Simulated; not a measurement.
# TiSe: relaxation of cell and atoms with PBEsol+D3(BJ)

The system is TiSe.

```xyz
4
Lattice="4.1784 0.0000 0.0000 0.0000 4.1784 0.0000 0.0000 0.0000 5.9844" Properties=species:S:1:pos:R:3 pbc="T T T"
Se    0.0000    2.0892    4.5515
Se    2.0892    0.0000    1.4329
Ti    0.0000    0.0000    0.0000
Ti    2.0892    2.0892    0.0000
```

The cell comes from a database or a generator and needn't be the stable form of this composition.

- Program: an electronic-structure code
- Task: relaxation of cell and atoms
- Functional: PBEsol
- Dispersion: D3(BJ)
- Potentials or basis: built-in PAW
- Cutoff: 420 eV (not typed: the program's choice for these potentials)
- k mesh: 7 × 7 × 5
- Occupations: fermi-dirac, width 0.05 eV
- Spin: no spin polarisation

```yaml
Relaxed_volume: 19.72 Å³/atom
Relaxed_cell: a = 4.093 Å, b = 4.093 Å, c = 4.709 Å, α = 90.00°, β = 90.00°, γ = 90.00°
Space_group_after_relaxing_to_0.05_Å: P4/nmm (No. 129)
Energy_gained_by_relaxing: 108.0 meV/atom
Ionic_steps: 9
Pressure_after_relaxing: 0.0 GPa
Band_gap_on_the_k_mesh: none (metal or under the smearing width)
```

The path:
```
step  energy change (eV)  largest force (eV/Å)  volume (Å³)
   1              0.0000                0.3228       104.48
   2             -0.2159                0.2411        92.22
   3             -0.3093                0.1859        87.00
   4             -0.3842                0.1275        83.16
   5             -0.4282                0.1042        79.72
   6             -0.4321                0.1334        78.46
   7             -0.4341                0.0138        78.84
   8             -0.4341                0.0010        78.90
   9             -0.4322                0.0009        78.90
```

Final structure:
```
Se Ti
1.0
     4.09329    0.00000    0.00000
     0.00000    4.09329    0.00000
     0.00000    0.00000    4.70877
Se Ti
2 2
Cartesian
  0.0000 2.0466 3.2843
  2.0466 0.0000 1.4244
  0.0000 0.0000 0.0000
  2.0466 2.0466 0.0000
```

Levels at points of the mesh, in eV from the Fermi level:
```tsv
k point	band 26	band 27	band 28	band 29	band 30	band 31
(0.00, 0.00, 0.00)	-3.15	-1.37	-0.20	0.32	1.35	1.77
```

Run time: 47 s on 2 threads of AMD EPYC 7R43 64-Core Processor (Zen 3), with other jobs on the host, peak memory 0.49 GiB.

Caveat: the volume moved by over 15 %; the plane-wave basis is chosen anew once the cell has moved, so the energies of steps on either side of that aren't comparable; the PAW data sets come from PBE, with cores solved anew for the run's functional, which leaves a small shift of forces and pressure.
